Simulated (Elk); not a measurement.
# InSb: interstitial charge as volume per atom varies

Results calculated with Elk 11.2.3 patched, not measured. All-electron APW+lo DFT of a crystal at fixed atoms; charges and moments inside the muffin-tin spheres and between them, moments signed along the start.

Cell of the first row (space group Pmmn, No. 59):
```
CELL_PARAMETERS angstrom
5.24760 0.00000 0.00000
0.00000 5.59540 0.00000
0.00000 0.00000 3.00050
ATOMIC_POSITIONS crystal
In 0.00000 0.00000 0.00000
In 0.50000 0.50000 0.00000
Sb 0.50000 0.00000 0.83500
Sb 0.00000 0.50000 0.16500
```

Settings of every row: method all-electron APW+lo; functional PBE; relativity scalar; k mesh 6x5x9; filling fermi-dirac; smearing width 0.0272 eV; radius times cutoff 8; density cutoff 16 1/bohr; wave l max 10; potential l max 7; inner l max 3; radial mesh scale 2; empty states per atom 8; radial step 4; loop limit 120; point nuclei yes; added local orbitals none.

Atom:
```csv
element,start moment (sign of the seed field),sphere radius (Å)
In,0,1.2541
In,0,1.2541
Sb,0,1.2541
Sb,0,1.2541
```

Limits: no spin-orbit coupling on heavy atoms.

```csv
row,volume per atom (Å³),interstitial charge (electrons)
1,22.025,8.9838
2,22.494,9.0588
3,22.963,?
4,23.197,9.1617
5,23.431,9.1936
6,23.666,9.2244
7,23.9,9.2542
8,24.369,9.3115
9,24.837,9.3655
```

Question: what interstitial charge should row 3 give?

Worked fit of interstitial charge. Take t = volume per atom − 23, in Å³. The shown rows have t = -0.975, -0.506, 0.197, 0.431, 0.666, 0.9, 1.369, 1.837. Least squares give interstitial charge = 9.13327 + 0.143537 × t − 0.009479 × t² electrons; a straight line predicts inner rows, each left out in turn, worse (root mean square 0.0062 against 0.00063 electrons). The rows lie off it by -0.0005, 0.0006, 0.0005, 0.0002, -0.0003, -0.0006, -0.0005, 0.0005 (root mean square 0.00048 electrons), a smooth pattern that one more power would take up: the form is only approximate. The withheld row has t = -0.037, so the fit gives 9.13327 + 0.143537 × (-0.037) − 0.009479 × (-0.037)² = 9.1279 electrons.

The calculation gave 9.1286 electrons. The fit lies 0.0007 electrons (0.18 % of the column's range) below it; its largest miss of a shown row is 0.0006 electrons.

Cost: 9 timed runs behind this (inputs of 4 atoms) took 2.5 to 3.7 min of wall time each (median 3.1 min), on one thread of various Intel Xeon processors. Launch command: `OMP_NUM_THREADS=1 elk`. The hosts were shared with other jobs.
